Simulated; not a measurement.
Here is a calculation.

File input.yaml:

```yaml
crystal:
  lattice:
    - [0.0, 2.7255, 2.7255]
    - [2.7255, 0.0, 2.7255]
    - [2.7255, 2.7255, 0.0]
  atoms:
    - { symbol: Se, position: [0.5, 0.5, 0.5], spin: 0.5 }
    - { symbol: Mg, position: [0.0, 0.0, 0.0] }
kpoints:
  mp_grid: { grid: [8, 8, 8] }
  band_path:
    path:
      - [0.0, 0.0, 0.0]
      - [0.5, 0.0, 0.5]
      - [0.5, 0.25, 0.75]
      - [0.375, 0.375, 0.75]
      - [0.0, 0.0, 0.0]
      - [0.5, 0.5, 0.5]
      - [0.625, 0.25, 0.625]
      - [0.5, 0.25, 0.75]
    npoints: 12
scf:
  occupations: { method: gaussian, width: 0.1 }
hamiltonian:
  xc: r2scan
  dispersion: d3bjatm
  pseudopotentials:
    kind: all_electron
    lapw: { basis_error: 0.002 }
    dirac_shells: { Se: ["3p"] }
magnetization:
  spin_polarized: true
output:
  forces: true
  stress: true
  eigenvalues: true
  fatbands: true
  dos: { projected: true, de: 0.1, e_range: [-20, 8] }
  populations: true
```

Potentials or basis: all-electron LAPW, inner shells corrected to Dirac's equation.

Launch:

```console
$ dft run input.yaml --threads 1 --pin off --max-ram 2560MiB --backend cpu --events-out ev --progress --plain --runs-dir out
```

(1) What does it give for the Loewdin charges?

(2) Estimate the band gap on the k mesh.

Answers

(1) Se -1.32; Mg +1.46 e.

(2) 2.50 eV, indirect (least direct gap 3.53 eV).

Caveat: the starting moments weren't kept.

The run behind this (2 atoms in its input) took 18 s of wall time on one thread of Intel Xeon 6975P-C (Granite Rapids), with a peak memory of 0.41 GiB. The host was shared with other jobs. The program was a development build.
